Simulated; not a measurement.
# What moves the pressure of ScAg?

```yaml
crystal:
  lattice:
    - [3.41200, 0.00000, 0.00000]
    - [0.00000, 3.41200, 0.00000]
    - [0.00000, 0.00000, 3.41200]
  atoms:
    - { symbol: Sc, position: [0.50000, 0.50000, 0.50000] }
    - { symbol: Ag, position: [0.00000, 0.00000, 0.00000] }
```

Atoms are numbered in the order listed.

The cell is COD entry 1509537, as deposited and not checked against the literature; nothing was relaxed.

Method: DFT, PBE, all-electron LAPW, scalar-relativistic.

Sampling and basis: a Γ-centred 10×10×10 k mesh, Fermi–Dirac smearing of 0.05 eV, basis error target 0.5 meV/atom, no spin polarisation.

In this reference run the pressure is 2.0 GPa (positive in compression). Each change below is made alone, on the same k mesh, with fractional coordinates held unless an atom is moved; x, y and z are the Cartesian axes.

Q: One change shifts the pressure by -0.1 GPa. Which?
A. volume scaled by 0.97
B. functional r2scan
C. functional pbesol
D. volume scaled by 1.03
E. spin-orbit coupling on
F. functional lda

A: E. The others give: functional pbesol, -4.2 GPa; volume scaled by 1.03, -2.5 GPa; functional lda, -7.6 GPa; volume scaled by 0.97, +2.9 GPa; functional r2scan, -1.6 GPa.

Time and hardware: 7 timed runs behind this (inputs of 2 atoms) needed 13 s to 2.4 min of wall time each (median 22 s), on one thread of Arm Neoverse V1 (where recorded). Launch command of the longest: `dft run input.yaml --threads 1 --pin off --max-ram 2048MiB --backend cpu --events-out ev --progress --plain --runs-dir out`. Some hosts were shared with other jobs. The program was a development build.
